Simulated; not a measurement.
## Charge transition levels of the As vacancy in AlAs, term by term

All numbers below come from DFT PBE, scalar-relativistic, plane waves, PAW. Run with 420 eV cutoff, 2×2×2 k-mesh, shifted by half a step, Gaussian smearing of 0.01 eV, collinear spin in charge 0, +2 alone.

Host crystal, relaxed:

```
Al As
1.0
     4.04165    0.00000    0.00000
    -2.02083    3.50017    0.00000
     0.00000    0.00000    6.64117
Al As
2 2
Direct
  0.33333 0.66667 0.00070
  0.66667 0.33333 0.50070
  0.33333 0.66667 0.37530
  0.66667 0.33333 0.87530
```

The As vacancy was set at (0.333, 0.667, 0.375) of the host cell, in a supercell of 36 sites (846 Å³), relaxed at fixed cell in each charge q, from a start with the atoms near it displaced at random. In charge +3 some atom moved by up to 0.7 Å, so the relaxed defect can differ in kind from the start: near the site, 3 Al at 2.48 Å, 1 Al at 2.49 Å became 1 Al at 3.02 Å, 1 Al at 3.03 Å, 1 Al at 3.04 Å (charge +3). The host's Kohn–Sham gap is 1.70 eV and its static dielectric constant 11.5 (mean). For each charge: the supercell's free energy over the neutral one with q electrons exchanged at the valence band top, F(q) − F(0) + qE_v; the image-charge term; and the term that aligns the potential far from the defect with the host's.

```
 q F(q) − F(0) + qE_v (eV) image charge (eV) alignment (eV)
+3                   -0.865              1.699          -1.437
+2                   -0.425              0.755          -0.845
+1                   -0.546              0.189          -0.371
 0                    0.000              0.000           0.000
-1                    0.468              0.189           0.287
```

Problem. Add the terms and find the levels between neighbouring charges, ε(q/q′) = [A(q′) − A(q)]/(q − q′), with and without the two corrections.

Solution. A(q): -0.604 eV for +3, -0.515 eV for +2, -0.728 eV for +1, 0.000 eV for 0, 0.944 eV for -1.
```tsv
level	corrected (eV over E_v)	uncorrected (eV)
(+3/+2)	0.09	0.44
(+2/+1)	-0.21	-0.12
(+1/0)	0.73	0.55
(0/-1)	0.94	0.47
```

As a check, a point charge in a simple cubic cell of this volume has q²αe²/(2εL) = 0.188 q² eV (e² = 14.40 eV Å, α = 2.837, L = 9.46 Å); the shape of the real cell and the anisotropy of ε can change it somewhat. The term grows as q², so it pushes donor levels down and acceptor levels up. The program doubts the alignment for q = +3, so levels beside it are uncertain by about that term.

Problem. Which of these charges is lowest with the Fermi level at the valence band top, at mid-gap and at the conduction band bottom?

Solution. The line A(q) + qE_F that lies lowest gives the charge: +1 at E_F = 0.00 eV, 0 at E_F = 0.85 eV, -1 at E_F = 1.70 eV. The level (+3/+2) lies above (+2/+1), so charge +2 is never the lowest: a negative-U pattern, with a direct (+3/+1) level at -0.06 eV, outside this gap. (+2/+1) falls outside this Kohn–Sham gap, so the change of charge isn't reached within it; the real gap is usually wider and may hold a localised level, while a level that comes from a carrier in the host's bands only marks the band edge and moves with it. Without the alignment that the program doubts, the level (+3/+2) would lie at -1.35 eV, outside the gap, so these runs don't decide whether the defect changes charge there. Charges beyond those computed could lie lower near the band edges.

Problem. The neutral defect forms at 3.96 eV with atoms taken from and returned to the elements. What are the formation energies at those three Fermi levels, and what share of sites would hold the defect at 1200 K with E_F at mid-gap, if the host still stood at that temperature?

Solution. E_f = E_f(0) + A(q) + qE_F = 3.23, 3.96, 3.21 eV. In the dilute limit the share is exp(−E_f/k_BT) = exp(−3.957/0.1034) = 2.4×10⁻¹⁷, leaving out degeneracy and vibrational entropy. This is the As-rich limit; a poorer supply of As lowers E_f, in a binary host by up to its heat of formation per As atom. The small cell and the narrow Kohn–Sham gap leave errors of tenths of an eV or more, which change the share by orders of magnitude.

This wurtzite form isn't the usual stable structure of the compound.

Run times: 8 of the runs behind this needed 1.9 s to 9.8 min of wall time each (median 2.1 min), on 1 to 4 threads of Arm Neoverse V2 or Intel Xeon 6975P-C (Granite Rapids), where recorded. Among them: PBE single point (36 atoms), 5.8 s on 4 threads; PBE relaxation (5 runs, 35 atoms), 1.7 to 9.8 min each on 4 threads. Launch command of the longest: `dft run input.yaml --threads 4 --pin off --max-ram 10240MiB --backend cpu --events-out ev --progress --plain --runs-dir out`. Each time covers all that its run computed. Some machines were shared, and the program was a development build.
